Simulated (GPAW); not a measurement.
A run of GPAW 26.7.0 is set up as follows.

The input run.py:

```python
from ase import Atoms
from ase.filters import FrechetCellFilter
from ase.io import write
from ase.optimize import BFGS
from ase.units import GPa
from gpaw import GPAW, PW, setup_paths

setup_paths.insert(0, '.')

atoms = Atoms(['Ge', 'Ge'],
              cell=[[1.488052925, -2.59468961, 0.0],
                    [1.488052925, 2.59468961, 0.0],
                    [0.0, 0.0, 4.72759579]],
              scaled_positions=[[0.33344663, 0.66655337, 0.25],
                                [0.66655337, 0.33344663, 0.75]],
              pbc=True)

calc = GPAW(mode=PW(600),
            xc='PBEsol',
            kpts={'size': (9, 9, 5), 'gamma': True},
            occupations={'name': 'fermi-dirac', 'width': 0.05},
            nbands=11,
            convergence={'density': 1e-05, 'forces': 0.0001},
            maxiter=150,
            txt='gpaw.txt')
atoms.calc = calc
opt = BFGS(FrechetCellFilter(atoms, scalar_pressure=5 * GPa), trajectory='relax.traj', logfile='-')
done = opt.run(fmax=0.02, steps=60)
calc.write('gs.gpw')
write('result.traj', atoms)
print('Converged:', done)
print('Cell:', atoms.cell.cellpar().round(4))
print('Volume:', round(atoms.get_volume(), 4))
print(atoms.get_scaled_positions().round(5))
```

Potentials or basis: PAW data sets generated in the run's folder for this functional, pw.

Run with:

```console
$ gpaw-setup -f PBEsol Ge
$ OMP_NUM_THREADS=1 python run.py
```

Problem. What does it give for the relaxed volume?

Solution. 17.26 Å³/atom.

Problem. What does it give for the space group after relaxing (to 0.05 Å)?

Solution. Fmmm (No. 69).

Problem. What does it give for the band gap on the k mesh?

Solution. None (metal or under the smearing width).

Problem. Predict the relaxed cell.

Solution. a = 2.801 Å, b = 2.801 Å, c = 4.919 Å, α = 90.00°, β = 90.00°, γ = 116.61°.

Final structure:
```
CELL_PARAMETERS angstrom
1.47189 -2.38356 0.00000
1.47189 2.38356 0.00000
0.00000 0.00001 4.91901
ATOMIC_POSITIONS crystal
Ge 0.24972 0.75028 0.24999
Ge 0.75028 0.24972 0.75001
```

Caveat: the real-space grid changes only in steps as the cell moves.

Time and hardware: the PBEsol cell relaxation behind this (2 atoms in its input) needed 3.3 min of wall time on one thread of AMD EPYC 9R45 (Zen 5). The host was shared with other jobs, which can slow a run.
